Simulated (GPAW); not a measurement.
The system is MgBr2.

```
CELL_PARAMETERS angstrom
3.81000 0.00000 0.00000
-1.90500 3.29956 0.00000
0.00000 0.00000 6.26000
ATOMIC_POSITIONS crystal
Br 0.66667 0.33333 0.75000
Br 0.33333 0.66667 0.25000
Mg 0.00000 0.00000 0.00000
```

```yaml
Program: GPAW 26.7.0
Task: relaxation of cell and atoms
Functional: PBEsol
Potentials_or_basis: PAW data sets generated in the run's folder for this functional
Cutoff: 800 eV
Basis: pw
k_mesh: 6 × 6 × 3
Occupations: fermi-dirac, width 0.05 eV
Spin: no spin polarisation
```

At the start: pressure -0.9 GPa; volume 26.23 Å³/atom.

Where does the relaxation end?

Over 13 steps the energy falls by 11.0 meV/atom and the volume is 27.81 Å³/atom (+6.0 %); space group P-3m1 (No. 164, to 0.05 Å).

Step by step:
```csv
step,energy change (eV),largest force (eV/Å),pressure (GPa),volume (Å³)
1,0.0000,0.3985,-0.90,78.70
2,-0.0053,0.3526,-0.71,78.53
3,-0.0213,0.0374,0.60,77.55
4,-0.0217,0.0445,0.54,77.66
5,-0.0259,0.0720,-0.02,79.32
6,-0.0270,0.0445,-0.11,80.01
7,-0.0274,0.0139,-0.06,80.28
8,-0.0276,0.0013,-0.02,80.36
9,-0.0282,0.0298,0.07,80.56
10,-0.0292,0.0579,0.17,80.95
11,-0.0309,0.0716,0.24,81.73
12,-0.0325,0.0465,0.18,82.76
13,-0.0330,0.0113,0.05,83.43
```

Final structure:
```
Br Mg
1.0
     3.81922    0.00000    0.00000
    -1.90961    3.30755    0.00000
     0.00000    0.00000    6.60466
Br Mg
2 1
Direct
  0.66667 0.33333 0.77259
  0.33333 0.66667 0.22741
  0.00000 0.00000 0.00000
```

Caveat: the real-space grid changes only in steps as the cell moves; this functional lacks dispersion, which binds the layers, so the pressure and a relaxed spacing across them are unreliable.

Cost: the PBEsol cell relaxation behind this (3 atoms in its input) took 10 min of wall time on one thread of Intel Xeon at 2.5 GHz (Skylake/Cascade Lake). The host was shared, so the time is rough.
